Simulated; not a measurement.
TiS:

```
CELL_PARAMETERS angstrom
3.26717 0.00000 0.00000
-1.63359 2.82945 0.00000
0.00000 0.00000 3.21706
ATOMIC_POSITIONS crystal
Ti 0.66667 0.33333 0.00000
S 0.00000 0.00000 0.50000
```

The cell comes from a database or a generator and needn't be the stable form of this composition.

```yaml
Program: an electronic-structure code
Task: relaxation of cell and atoms
Functional: PBEsol
Potentials_or_basis: all-electron LAPW, scalar-relativistic
Basis_error_allowed: 0.001 eV/atom
k_mesh: 9 × 9 × 8
Occupations: fermi-dirac, width 0.05 eV
Spin: no spin polarisation
```

At the start: volume 14.87 Å³/atom.

Where does the relaxation end?

Over 5 steps the energy falls by 9.8 meV/atom and the volume is 14.32 Å³/atom (-3.7 %); space group P-6m2 (No. 187, to 0.05 Å).

The path:
| step | energy change (eV) | largest force (eV/Å) | volume (Å³) |
| --- | --- | --- | --- |
| 1 | 0.0000 | 0.0000 | 29.74 |
| 2 | -0.0188 | 0.0000 | 28.68 |
| 3 | -0.0195 | 0.0000 | 28.62 |
| 4 | -0.0196 | 0.0000 | 28.63 |
| 5 | -0.0195 | 0.0000 | 28.63 |

Final structure:
```xyz
2
Lattice="3.2237 0.0000 0.0000 -1.6119 2.7918 0.0000 0.0000 0.0000 3.1814" Properties=species:S:1:pos:R:3 pbc="T T T"
Ti    1.6119    0.9306    0.0000
S     0.0000    0.0000    1.5907
```

The PBEsol cell relaxation behind this (2 atoms in its input) took 43 s of wall time on one thread of Arm Neoverse V2, with a peak memory of 0.29 GiB. Command: `dft run input.yaml --threads 1 --pin off --max-ram 3072MiB --backend cpu --events-out ev --progress --plain --runs-dir out`. The host was shared with other jobs. The program was a development build.
